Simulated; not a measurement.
A run of the program:

File input.yaml:

```yaml
crystal:
  lattice:
    - [4.982, 0.0, 0.0]
    - [0.0, 4.982, 0.0]
    - [0.0, 0.0, 6.963]
  atoms:
    - { symbol: Si, position: [0.79897, 0.20103, 0.75] }
    - { symbol: Si, position: [0.70103, 0.70103, 0.5] }
    - { symbol: Si, position: [0.20103, 0.79897, 0.25] }
    - { symbol: Si, position: [0.29897, 0.29897, 0.0] }
    - { symbol: O, position: [0.10347, 0.23989, 0.82187] }
    - { symbol: O, position: [0.26011, 0.60347, 0.07187] }
    - { symbol: O, position: [0.89653, 0.76011, 0.32187] }
    - { symbol: O, position: [0.73989, 0.39653, 0.57187] }
    - { symbol: O, position: [0.60347, 0.26011, 0.92813] }
    - { symbol: O, position: [0.76011, 0.89653, 0.67813] }
    - { symbol: O, position: [0.39653, 0.73989, 0.42813] }
    - { symbol: O, position: [0.23989, 0.10347, 0.17813] }
hamiltonian:
  xc: pbe
  pseudopotentials: { kind: paw }
kpoints:
  mp_grid: { grid: [6, 6, 4] }
  band_path:
    path:
      - [[0.0, 0.0, 0.0], [0.0, 0.5, 0.0], [0.5, 0.5, 0.0], [0.0, 0.0, 0.0], [0.0, 0.0, 0.5], [0.0, 0.5, 0.5], [0.5, 0.5, 0.5], [0.0, 0.0, 0.5]]
      - [[0.0, 0.5, 0.0], [0.0, 0.5, 0.5]]
      - [[0.5, 0.5, 0.0], [0.5, 0.5, 0.5]]
    npoints: 10
scf:
  occupations: { method: fermi_dirac, width: 0.05 }
  n_extra_bands: 30
output:
  forces: true
  stress: true
  eigenvalues: true
  fatbands: true
  write_density: true
  write_potential: true
  elf: true
  volumetric_format: npy
```

Potentials or basis: built-in PAW.

Run with:

```console
$ dft run input.yaml --threads 4 --pin off --max-ram 11264MiB --backend cpu --events-out ev --progress --plain --runs-dir out
```

Hardware: 4 threads of Arm Neoverse V1, with other jobs on the host.

Task: How long does it take, and how much memory?

Result: Run time: 54 s on 4 threads of Arm Neoverse V1 (shared host), peak memory 0.92 GiB. Counts: scf iterations 6, plane waves 3387, k points 30, bands 62.
